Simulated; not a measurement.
**CsSbWO6, one structure, two calculations**

Cell: a computed structure from the Materials Project (it need not be an observed phase), taken as it stands.

Space group Imma (No. 74); a = 7.3274, b = 7.4339, c = 10.5021 Å.

| site | Wyckoff | site symmetry | x | y | z |
| --- | --- | --- | --- | --- | --- |
| Cs | 4e | mm2 | 0.5000 | 0.2500 | 0.3772 |
| Sb | 4d | .2/m. | 0.2500 | 0.7500 | 0.2500 |
| W | 4b | 2/m.. | 0.5000 | 0.5000 | 0.0000 |
| O7 | 4e | mm2 | 0.5000 | 0.7500 | 0.3235 |
| O8 | 4e | mm2 | 0.5000 | 0.7500 | 0.9417 |
| O9 | 16j | 1 | 0.1877 | 0.4423 | 0.6229 |

One atom of each set is listed; the run and its k-mesh use a cell of 18 atoms with edges of 7.40, 7.40, 7.40 Å.

First run. All values are calculated (DFT, PBE, plane waves and PAW, scalar-relativistic, 420 eV cutoff, Γ-centred 5×5×5 k-points, Fermi–Dirac smearing 0.02 eV), not measured.

| site | V_zz (10²¹ V/m²) | η |
| --- | --- | --- |
| Cs | 1.18 | 0.98 |
| Sb | -5.72 | 0.45 |
| W | 10.74 | 0.99 |
| O7 | 12.08 | 0.67 |
| O8 | 3.59 | 0.15 |
| O9 | 8.23 | 0.22 |

Second run. The same atoms and settings, except that the gradients are read without the response of the frozen cores to their surroundings (frozen_core: stored), which the first run includes.

(1) What does the second run give?

Answers

(1) 

| site | V_zz | η | change of V_zz |
| --- | --- | --- | --- |
| Cs | 1.14 | 0.98 | -0.04 |
| Sb | -4.99 | 0.50 | +0.73 |
| W | 9.68 | 0.96 | -1.06 |
| O7 | 12.40 | 0.67 | +0.32 |
| O8 | 3.72 | 0.15 | +0.13 |
| O9 | 8.46 | 0.22 | +0.23 |

The largest change of V_zz is on W, from 10.74 to 9.68. In per cent, |V_zz| changes by -4 on Cs, -13 on Sb, -10 on W, +3 to +4 on O (all sites that start above 0.5).

The largest force is 0.6 eV/Å, so the atoms aren't at the calculated equilibrium and relaxing them would move these values. Without spin–orbit coupling the gradients at and beside W can be off by some per cent, at some sites by more.
For the first run: With these PAW files V_zz is typically within 2 to 3 % of all-electron values, but misses above 10 % occur on Sb.

Of two timed runs behind this (inputs of 18 atoms), the shorter took 53 s of wall time and the longer 55 s, on one thread of Intel Xeon Platinum 8488C (Sapphire Rapids). Launch command: `dft run input.yaml --threads 1 --pin off --max-ram 2560MiB --backend cpu --events-out ev --progress --plain --runs-dir out`. The hosts were shared, and the program was a development build.
